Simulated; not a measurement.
# MgCdTe2 under changes of volume

One of the cells (34.538 Å³/atom); the others are scaled copies at fixed shape and fractional positions:

```
Te Cd Mg
1.0
     4.61362    0.00000    0.00000
     0.00000    4.61362    0.00000
     0.00000    0.00000    6.49047
Te Cd Mg
2 1 1
Direct
  0.50000 0.00000 0.74455
  0.00000 0.50000 0.25545
  0.00000 0.00000 0.00000
  0.50000 0.50000 0.50000
```

The cell comes from a database or a generator and needn't be the stable form of this composition.

| Property | Result |
| --- | --- |
| Program | unnamed code |
| Functional | PBE |
| Potentials or basis | built-in PAW |
| Cutoff | 420 eV (not typed: the program's choice for these potentials) |
| k mesh | 6 × 6 × 4 |
| Occupations | fermi-dirac, width 0.05 eV |
| Spin | no spin polarisation |

| volume (Å³/atom) | energy over the lowest point (meV/atom) | pressure (GPa) | gap on the mesh (eV) | largest force (eV/Å) |
| --- | --- | --- | --- | --- |
| 32.466 | 29.44 | 3.5 | 1.67 | 0.094 |
| 33.157 | ? | ? | ? | ? |
| 33.847 | 7.34 | 1.6 | 1.53 | 0.056 |
| 34.538 | 2.01 | 0.8 | 1.46 | 0.041 |
| 35.229 | 0.00 | 0.1 | 1.39 | 0.028 |
| 35.920 | 0.95 | -0.5 | 1.32 | 0.016 |
| 36.610 | 4.57 | -1.1 | 1.26 | 0.007 |

Q: What does the run at 33.157 Å³/atom give?

A: Energy over the lowest point 16.34 meV/atom; pressure 2.5 GPa; gap on the mesh 1.60 eV; largest force 0.074 eV/Å.

Worked out: A Birch-Murnaghan fit of order 3 (a polynomial in V^(-2/3)) to the other rows has its minimum at 35.34 Å³/atom with B0 = V·E''(V) = 35 GPa and B' = 4.5 at fixed shape and positions, which overstates the stiffness. It gives 16.33 meV/atom at 33.157 Å³/atom, against the run's 16.34, and -dE/dV = 2.5 GPa, against 2.5. A straight line through the other rows of the gap, of slope -3.44 eV per unit of ln V (its deformation potential), gives 1.60 eV, against the run's 1.60.

Energies are extrapolated to zero smearing.

Caveats: spin-orbit coupling is left out, which moves the levels of the heavy elements.

Run times: 7 timed runs behind this (PBE single point; inputs of 4 atoms) took 6.3 to 9.3 s of wall time each (median 6.5 s), on 2 threads of Arm Neoverse V1. Launch command: `dft run input.yaml --threads 2 --pin off --max-ram 5120MiB --backend cpu --events-out ev --progress --plain --runs-dir out`. The hosts were shared, so the times are rough. The program was a development build.
